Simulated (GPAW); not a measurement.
# ZrCuSi2 (P4/nmm) in GPAW: reference runs

How does ZrCuSi2 come out in PBEsol? The cell is run as given.

All numbers are computed with GPAW 26.7.0; they aren't measurements. Logs are shortened: lines on timing, memory, paths and dates and some standing lists are left out, and cuts for length are marked. The log counts tension as positive stress, the text compression.

## Step 1: Starting point

The structure is tetragonal, space group P4/nmm (No. 129). The conventional cell has a = 3.702 Å, b = 3.702 Å, c = 9.145 Å, α = 90.00°, β = 90.00°, γ = 90.00°. Around Zr (site symmetry 4mm) lie 8 Si at 2.76 to 2.83 Å and 4 Cu at 3.06 Å. Cu (site symmetry -4m2) has 4 Si at 2.42 Å and 4 Cu at 2.62 Å as nearest neighbours. Si (site symmetry -4m2) has 4 Si at 2.62 Å and 4 Zr at 2.83 Å as nearest neighbours. Si (site symmetry 4mm) has 4 Cu at 2.42 Å and 4 Zr at 2.76 Å as nearest neighbours.

The cell comes from a database or a generator and needn't be the stable form of this composition.

## Step 2: Single point, PBEsol

File run.py:

```python
from ase import Atoms
from ase.dft.bandgap import bandgap
from ase.io import write
from ase.units import GPa
from gpaw import GPAW, PW, setup_paths

setup_paths.insert(0, '.')

atoms = Atoms(['Zr', 'Zr', 'Cu', 'Cu', 'Si', 'Si', 'Si', 'Si'],
              cell=[[3.701889, 0.0, 0.0],
                    [0.0, 3.701889, 0.0],
                    [0.0, 0.0, 9.144661]],
              scaled_positions=[[0.0, 0.5, 0.734082],
                                [0.5, 0.0, 0.265918],
                                [0.5, 0.5, 0.0],
                                [0.0, 0.0, 0.0],
                                [0.0, 0.0, 0.5],
                                [0.5, 0.5, 0.5],
                                [0.5, 0.0, 0.829637],
                                [0.0, 0.5, 0.170363]],
              pbc=True)

calc = GPAW(mode=PW(600),
            xc='PBEsol',
            kpts={'size': (7, 7, 3), 'gamma': True},
            occupations={'name': 'fermi-dirac', 'width': 0.05},
            nbands=57,
            convergence={'density': 1e-05, 'energy': 1e-05},
            maxiter=150,
            txt='gpaw.txt')
atoms.calc = calc
energy = atoms.get_potential_energy()
forces = atoms.get_forces()
stress = atoms.get_stress()
calc.write('gs.gpw')
write('result.traj', atoms)
print(f'Energy: {energy:.6f} eV')
print('Forces (eV/A):')
print(forces.round(4))
print('Stress (GPa):', (stress / GPa).round(3))
print('Fermi level:', round(calc.get_fermi_level(), 4), 'eV')
print(f'Gap: {bandgap(calc)[0]:.4f} eV, direct: {bandgap(calc, direct=True)[0]:.4f} eV')
```

Potentials or basis: PAW data sets generated in the run's folder for this functional, pw.

Started as:

```
> gpaw-setup -f PBEsol Cu Si Zr
> OMP_NUM_THREADS=1 python run.py
```

gpaw.txt:

```text
__  _  _
 | _ |_)|_||  |
 |__||  | ||/\| - 26.7.0

Input parameters:
  mode=PW(ecut=600.0),
  convergence={'density': 1e-05, 'energy': 1e-05},
  kpts=MonkhorstPack(size=(7, 7, 3), gamma=True),
  maxiter=150,
  nbands=57,
  occupations=Occupations(name='fermi-dirac', width=0.05),
  xc=XC(name='PBEsol')

Diagonalizing LCAO Hamiltonian
Converting LCAO to pw mode
   .--------.
  /|        |
 * |        |
 | |        |
 |Zr  Si    |
 | |        |
 | |        |
 Si|   Si   |
 | |        |
 | |        |
 |Si  Zr    |
 | .--------.
 |/    Cu  /
 Cu-------*

Atoms  # Å, Bohr magnetons
|   | symbol |        x |        y |        z |    initial magnetic moments |
|---|--------|----------|----------|----------|-----------------------------|
| 0 |     Zr | 0.000000 | 1.850944 | 6.712931 | ( 0.0000,  0.0000,  0.0000) |
| 1 |     Zr | 1.850944 | 0.000000 | 2.431730 | ( 0.0000,  0.0000,  0.0000) |
| 2 |     Cu | 1.850944 | 1.850944 | 0.000000 | ( 0.0000,  0.0000,  0.0000) |
| 3 |     Cu | 0.000000 | 0.000000 | 0.000000 | ( 0.0000,  0.0000,  0.0000) |
| 4 |     Si | 0.000000 | 0.000000 | 4.572330 | ( 0.0000,  0.0000,  0.0000) |
| 5 |     Si | 1.850944 | 1.850944 | 4.572330 | ( 0.0000,  0.0000,  0.0000) |
| 6 |     Si | 1.850944 | 0.000000 | 7.586749 | ( 0.0000,  0.0000,  0.0000) |
| 7 |     Si | 0.000000 | 1.850944 | 1.557912 | ( 0.0000,  0.0000,  0.0000) |

Unit cell  # Å
| periodic |        x |        y |        z |  lengths |    angles |
|----------|----------|----------|----------|----------|-----------|
|      yes | 3.701889 | 0.000000 | 0.000000 | 3.701889 | 90.000000 |
|      yes | 0.000000 | 3.701889 | 0.000000 | 3.701889 | 90.000000 |
|      yes | 0.000000 | 0.000000 | 9.144661 | 9.144661 | 90.000000 |

Number of symmetries: 8
Symmetry operations  # r_c * U_cc + t_c -> r_c
|   | kind |            matrix            |
|---|------|------------------------------|
| 0 |  E   |  1, 0, 0,  0, 1, 0,  0, 0, 1 |
| 1 |  σ   |  1, 0, 0,  0,-1, 0,  0, 0, 1 |
| 2 |  C2  |  0, 1, 0,  1, 0, 0,  0, 0,-1 |
| 3 |  S4  |  0, 1, 0, -1, 0, 0,  0, 0,-1 |
| 4 |  S4  |  0,-1, 0,  1, 0, 0,  0, 0,-1 |
| 5 |  C2  |  0,-1, 0, -1, 0, 0,  0, 0,-1 |
| 6 |  σ   | -1, 0, 0,  0, 1, 0,  0, 0, 1 |
| 7 |  C2  | -1, 0, 0,  0,-1, 0,  0, 0, 1 |

BZ-sampling:
  Number of BZ points: 147
  Number of IBZ points: 20

  Monkhorst-Pack size: [7, 7, 3]
  Monkhorst-Pack shift: [0, 0, 0]

K-points  # in reciprocal-cell coordinates
|     |                                coordinates |     weight |
|-----|--------------------------------------------|------------|
|   0 | (  0.00000000,   0.00000000,   0.00000000) | 0.00680272 |
|   1 | (  0.00000000,   0.00000000,   0.33333333) | 0.01360544 |
|   2 | (  0.14285714,   0.00000000,   0.00000000) | 0.02721088 |
|   3 | (  0.14285714,   0.00000000,   0.33333333) | 0.05442177 |
|   4 | (  0.14285714,   0.14285714,   0.00000000) | 0.02721088 |
|   5 | (  0.14285714,   0.14285714,   0.33333333) | 0.05442177 |
|   6 | (  0.28571429,   0.00000000,   0.00000000) | 0.02721088 |
|   7 | (  0.28571429,   0.00000000,   0.33333333) | 0.05442177 |
|   8 | (  0.28571429,   0.14285714,   0.00000000) | 0.05442177 |
|   9 | (  0.28571429,   0.14285714,   0.33333333) | 0.10884354 |
| ... |                                            |            |
|  19 | (  0.42857143,   0.42857143,   0.33333333) | 0.05442177 |

Plane wave coefficients: 4237
Cutoff: 600.0 eV

Spin-components: 1 (collinear spins)
Bands:           57
Projectors:      44
Spin-degeneracy: 2
Datatype:        complex128

Parallelization:
  kpt:    1
  domain: 1
  band:   1

Density:
  Valence electrons: 62.0
  Components: 1
  Grid points: [21 21 54]
  Charge: 0.0  # |e|

Potential:
  Grid points: [21 21 54]

species:
  Zr:
    name:    Zirconium
    Z:       40.0
    valence: 12
    core:    28
    charge:  0.0  # [|e|]
    compensation charges:
      type: gauss
      rc: 0.40  # [Å]
      lmax: 2
    cutoffs:
      filter: 2.39  # [Å]
      core: 1.59  # [Å]
    projectors
    | kind |    occ | energy [eV] | rcut [Å] |
    |------|--------|-------------|----------|
    |   4s |  2.000 |     -54.429 |    1.323 |
    |   5s |  2.000 |      -4.463 |    1.323 |
    |   4p |  6.000 |     -32.434 |    1.334 |
    |   5p |  0.000 |      -1.454 |    1.334 |
    |   4d |  2.000 |      -3.613 |    1.244 |
    |    d |        |      23.598 |    1.244 |

    Using partial waves for Zr as LCAO basis

  Cu:
    name:    Copper
    Z:       29.0
    valence: 11
    core:    18
    charge:  0.0  # [|e|]
    compensation charges:
      type: gauss
      rc: 0.33  # [Å]
      lmax: 2
    cutoffs:
      filter: 2.06  # [Å]
      core: 2.43  # [Å]
    projectors
    | kind |    occ | energy [eV] | rcut [Å] |
    |------|--------|-------------|----------|
    |   4s |  1.000 |      -4.607 |    1.164 |
    |   4p |  0.000 |      -0.637 |    1.164 |
    |   3d | 10.000 |      -5.060 |    1.058 |
    |    s |        |      22.604 |    1.164 |
    |    p |        |      26.574 |    1.164 |
    |    d |        |      22.151 |    1.058 |

    Using partial waves for Cu as LCAO basis

  Si:
    name:    Silicon
    Z:       14.0
    valence: 4
    core:    10
    charge:  0.0  # [|e|]
    compensation charges:
      type: gauss
      rc: 0.33  # [Å]
      lmax: 2
    cutoffs:
      filter: 1.86  # [Å]
      core: 2.06  # [Å]
    projectors
    | kind |    occ | energy [eV] | rcut [Å] |
    |------|--------|-------------|----------|
    |   3s |  2.000 |     -10.768 |    1.058 |
    |   3p |  2.000 |      -4.057 |    1.058 |
    |    s |        |      16.444 |    1.058 |
    |    p |        |      23.155 |    1.058 |
    |    d |        |       0.000 |    1.058 |

    Using partial waves for Si as LCAO basis

Reference energy: -317131.449582  # eV

eigensolver:
  PPCG
  Converge bands: occupied
  niter=2

density mixing:
  MSR1-Mixer
  Pratt-step length: 0.05
  Maximum mixing coefficient: 0.75
  Old densities: 10
  SVD Regularization: 0.005
  Good broyden scale: 1.0
  Trust region scale: 1.0
  Backstep threshold: 4.0
  History deletion threshold: 6.0
  Fourier metric: weight=20.0, sigma=0.015

occupation numbers:
  Fermi-Dirac:
    width: 0.0500  # eV

poisson solver:
  ecut: 4800.0  # eV

xc functional:
  name: PBEsol with 2 nearest neighbor stencil

convergence criteria:
- Maximum integral of absolute [dens]ity change: 1e-05 electrons / valence electron
- Maximum [total energy] change in last 3 cyles: 1e-05 eV / valence electron
- Maximum integral of absolute [eigenst]ate change: 4e-08 eV^2 / valence electron
maximum number of iterations: 150

SCF iterations
|iter     | |      energy | eigst |  dens |
|---------|-|-------------|-------|-------|
|iter:   1| |  -60.565509 | +0.57 |       |
|iter:   2| |  -53.675023 | -0.77 | -0.84 |
|iter:   3| |  -52.854139 | -1.99 | -1.13 |
|iter:   4| |  -52.297847 | -1.74 | -1.24 |
|iter:   5| |  -52.241928 | -2.91 | -1.54 |
|iter:   6| |  -52.202821 | -2.87 | -1.68 |
|iter:   7| |  -52.201319 | -3.41 | -2.08 |
|iter:   8| |  -52.200788 | -4.41 | -2.64 |
|iter:   9| |  -52.200779c| -5.03 | -3.17 |
|iter:  10| |  -52.200729c| -5.77 | -3.62 |
|iter:  11| |  -52.200730c| -6.86 | -3.82 |
|iter:  12| |  -52.200732c| -7.60c| -4.15 |
|iter:  13| |  -52.200732c| -7.63c| -4.60 |
|iter:  14| |  -52.200733c| -7.94c| -5.42c|

Converged in 14 steps
Energy contributions relative to reference atoms: (reference = -317131.449582)

Energy contributions:
  Kinetic:          -8.213261
  Coulomb:           3.845629
  Zero:              0.830783
  External:          0.000000
  Xc:              -48.654119
  Entropy:          -0.019528
  Spinorbit:         0.000000
  ----------------------------
  Free energy:     -52.210497
  Extrapolated:    -52.200733

dipole moment: (-37.789274, -37.789274, -40.261786)  # |e|*Ang

Fermi level: 8.740
Eigenvalues  # (at kpt = [0.000, 0.000, 0.000])
| band index |      eig [eV] | occ [0-2] |
|------------|---------------|-----------|
|          0 |       -39.469 |     2.000 |
|        ... |               |           |
|         22 |         6.381 |     2.000 |
|         23 |         6.523 |     2.000 |
|         24 |         6.523 |     2.000 |
|         25 |         6.661 |     2.000 |
|         26 |         7.106 |     2.000 |
|         27 |         7.950 |     2.000 |
[... 8 lines left out ...]
|         36 |        11.560 |     0.000 |
|         37 |        12.270 |     0.000 |
|        ... |               |           |
|         56 |        21.804 |     0.000 |

No gap
No difference between direct/indirect transitions

Forces  # eV/Ang
|       x |       y |        z |
|---------|---------|----------|
| 0.00000 | 0.00000 |  0.07965 |  # Zr   0
| 0.00000 | 0.00000 | -0.07965 |  # Zr   1
| 0.00000 | 0.00000 |  0.00000 |  # Cu   2
| 0.00000 | 0.00000 |  0.00000 |  # Cu   3
| 0.00000 | 0.00000 |  0.00000 |  # Si   4
| 0.00000 | 0.00000 |  0.00000 |  # Si   5
| 0.00000 | 0.00000 |  0.02599 |  # Si   6
| 0.00000 | 0.00000 | -0.02599 |  # Si   7

Stress tensor  # eV/Ang^3
|        x |        y |        z |
|----------|----------|----------|
| 0.025313 | 0.000000 | 0.000000 |
| 0.000000 | 0.025313 | 0.000000 |
| 0.000000 | 0.000000 | 0.030711 |

# Writing to gs.gpw (mode='')
```

It took 2.3 min on 1 thread of Arm Neoverse V1, shared host; peak memory 0.29 GiB.

Results:

```
Free energy            : -52.2105 eV
Pressure               : -4.3 GPa
Largest force          : 0.080 eV/Å
Band gap on the k mesh : none (metal or under the smearing width)
```

Forces in eV/Å, atoms in the order of the input:
```
Zr   0.000  0.000  0.080
Zr   0.000  0.000 -0.080
Cu   0.000  0.000  0.000
Cu   0.000  0.000  0.000
Si   0.000  0.000  0.000
Si   0.000  0.000  0.000
Si   0.000  0.000  0.026
Si   0.000  0.000 -0.026
```

Stress tensor (GPa, compression positive):
```
-4.06  0.00  0.00
 0.00 -4.06  0.00
 0.00  0.00 -4.92
```

Levels at points of the mesh, in eV from the Fermi level:
| k point | band 28 | band 29 | band 30 | band 31 | band 32 | band 33 | band 34 | band 35 |
| --- | --- | --- | --- | --- | --- | --- | --- | --- |
| (0.00, 0.00, 0.00) | -0.79 | -0.79 | -0.66 | 1.22 | 1.22 | 1.24 | 2.10 | 2.16 |

Caveat: with these Cu and Au data sets, volumes or pressures lay over 1.5 % or 2 GPa off other programs in two to four cells of ten.
